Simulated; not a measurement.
# Relaxing NOF

Method: DFT PBE, scalar-relativistic, plane waves, PAW. Cutoff 420 eV, Γ-centred k mesh, Gaussian smearing, no spin polarisation in the final step.

A relaxed cell is given with its space group left out.

```
N O F
1.0
     4.32943    0.00000    0.00000
     0.00000    4.55387    0.00000
     0.00000    0.00000   11.44357
N O F
4 4 4
Direct
  0.75086 0.11459 0.15975
  0.24914 0.61459 0.34025
  0.74914 0.88541 0.65975
  0.25086 0.38541 0.84025
  0.26726 0.57606 0.90213
  0.76726 0.92394 0.09787
  0.73274 0.07606 0.59787
  0.23274 0.42394 0.40213
  0.93306 0.19700 0.86620
  0.06694 0.69700 0.63380
  0.43306 0.30300 0.13380
  0.56694 0.80300 0.36620
```

Formation energies are uncorrected and refer to the elements' standard structures at the same level (F₂, N₂, O₂ as molecules).

**Question.** What space group does it have?

**Answer.** P2_12_12_1 (No. 19). Conventional cell: a = 4.329 Å, b = 4.554 Å, c = 11.444 Å. N has 1 O at 1.12 Å; O has 1 N at 1.12 Å; around F lie 1 N at 1.65 Å.

**Question.** What is its formation energy per atom?

**Answer.** -0.488 eV/atom.

**Question.** Is it a metal?

**Answer.** No, the gap on the 6×6×2 mesh is 3.28 eV.

The final run used a 6×6×2 mesh on its 12-atom cell and 0.02 eV smearing. No dispersion correction is applied, so the spacing between layers, chains or molecules is poorly fixed, and with it the volume and density.

Cost: 3 runs of about 13 core-minutes in all, on Intel Xeon Processor @ 2.70GHz (shared hosts).